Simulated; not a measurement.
**Relaxing Cs2AgSbCl6**

Computed with DFT PBE, scalar-relativistic, plane waves, PAW.

The start is a database structure of Cs2AgSbCl6, space group Fm-3m (No. 225).

Input of the last, converged step (default PAW datasets):

```yaml
crystal:
  lattice:
    - [0.0, 5.332, 5.332]
    - [5.332, 0.0, 5.332]
    - [5.332, 5.332, 0.0]
  atoms:
    - { symbol: Cs, position: [0.25, 0.25, 0.25] }
    - { symbol: Cs, position: [0.75, 0.75, 0.75] }
    - { symbol: Ag, position: [0.5, 0.5, 0.5] }
    - { symbol: Sb, position: [0.0, 0.0, 0.0] }
    - { symbol: Cl, position: [0.75373, 0.24627, 0.24627] }
    - { symbol: Cl, position: [0.24627, 0.75373, 0.24627] }
    - { symbol: Cl, position: [0.24627, 0.75373, 0.75373] }
    - { symbol: Cl, position: [0.75373, 0.24627, 0.75373] }
    - { symbol: Cl, position: [0.24627, 0.24627, 0.75373] }
    - { symbol: Cl, position: [0.75373, 0.75373, 0.24627] }
basis:
  ecutwfc: 420
kpoints:
  mp_grid: { grid: [6, 6, 6] }
hamiltonian:
  xc: pbe
scf:
  occupations: { method: gaussian, width: 0.02 }
output:
  forces: true
  stress: true
  eigenvalues: true
  write_density: true
  write_potential: true
  elf: true
  volumetric_format: npy
relax:
  adjacent_minimum: "off"
  f_tol: 0.01
  max_steps: 80
  cell: { stress_tol: 0.05 }
```

Launched as:

```bash
dft run input.yaml --threads 1 --pin off --max-ram 2560MiB --backend cpu --events-out ev --progress --plain --runs-dir out
```

Time: 97 s on 1 thread of Oxide Virtual Turin-like Processor (Zen 5), on a shared host, peak memory 0.74 GiB.

End of the output:

```
SCF converged after 5 iterations
Free energy (F): -31906.602074 eV
Harris-Foulkes:  -31906.602074 eV  (|F-HF|=2.18e-11)
Internal energy: -31906.602074 eV  (E = F + TS)
E sigma→0 (E₀):  -31906.602074 eV
Fermi energy:    4.901060 eV
--- Per-component energies (eV) ---
  E_band       = -895.026520
  E_kinetic    = 1982.623224
  E_local      = -8473.308317  (includes V_loc(G=0)·N_el)
  E_nonlocal   = 675.066444
  E_hartree    = 3580.780907
  E_xc         = -1313.249746
  E_vxc        = -1313.697238  (∫ρ·V_xc dr)
  E_paw        = -22566.162447  (= ΣΔE_a)
  E_vpaw       = -927.273482  (= ΣTr[D̂ρ^β])
  E_aug_tail   = 0.000862  (compensation charges beyond the density's cutoff)
  E_ewald      = -5792.353001
  E_smearing   =  0.000000  (= −TS)
  E_closure    =  0.000000  (closes the sum)
  Σ components = -31906.602074   (vs F -31906.602074, Δ=0.00e0)
--- Forces (eV/Å), atoms counted from 1 ---
  atom   1  Cs     0.00000000     0.00000000     0.00000000
  atom   2  Cs     0.00000000     0.00000000     0.00000000
  atom   3  Ag     0.00000000     0.00000000     0.00000000
  atom   4  Sb     0.00000000     0.00000000     0.00000000
  atom   5  Cl    -0.00014761     0.00000000     0.00000000
  atom   6  Cl     0.00000000    -0.00014761     0.00000000
  atom   7  Cl     0.00014761     0.00000000     0.00000000
  atom   8  Cl     0.00000000     0.00014761     0.00000000
  atom   9  Cl     0.00000000     0.00000000    -0.00014761
  atom  10  Cl     0.00000000     0.00000000     0.00014761
  max |Σ_I F_I| component: 1.63e-17 eV/Å
--- Stress (GPa, compression-positive) ---
        0.005519       0.000000       0.000000
        0.000000       0.005519       0.000000
        0.000000       0.000000       0.005519
  P = ⅓ Tr σ = 0.0055 GPa (0.055 kbar)
--- Relaxed structure (4 steps of the walk, 4 accepted, 1 SCFs on fresh bases) ---
  F+E_penalty+E_count = -31906.60207376 eV   max|allowed force component| = 1.476e-4 eV/Å   (the final SCF, on the basis selected at the relaxed cell)
  cell:  # Å, volume = 319.1150 Å³
    - [0.000000, 5.423826, 5.423826]
    - [5.423826, 0.000000, 5.423826]
    - [5.423826, 5.423826, 0.000000]
  atoms:
    - { symbol: Cs, position: [0.25, 0.25, 0.25] }
    - { symbol: Cs, position: [0.750000, 0.750000, 0.750000] }
    - { symbol: Ag, position: [0.5, 0.5, 0.5] }
    - { symbol: Sb, position: [0.000000, 0.000000, 0.000000] }
    - { symbol: Cl, position: [0.753182, 0.246818, 0.246818] }
    - { symbol: Cl, position: [0.246818, 0.753182, 0.246818] }
    - { symbol: Cl, position: [0.246818, 0.753182, 0.753182] }
    - { symbol: Cl, position: [0.753182, 0.246818, 0.753182] }
    - { symbol: Cl, position: [0.246818, 0.246818, 0.753182] }
    - { symbol: Cl, position: [0.753182, 0.753182, 0.246818] }
```

Absolute energies hang on the potentials; compare differences alone.

The result has space group Fm-3m (No. 225). Cs has 12 Cl at 3.84 Å; Ag has 6 Cl at 2.75 Å; Sb is coordinated by 6 Cl at 2.68 Å; around Cl lie 1 Sb at 2.68 Å and 1 Ag at 2.75 Å.

Against the elements it lies at -1.337 eV/atom. Formation energies are uncorrected and refer to the elements' standard structures at the same level (Cl₂ as a molecule).

Spin–orbit coupling is left out.

A structure relaxed within its symmetry needn't be a true minimum.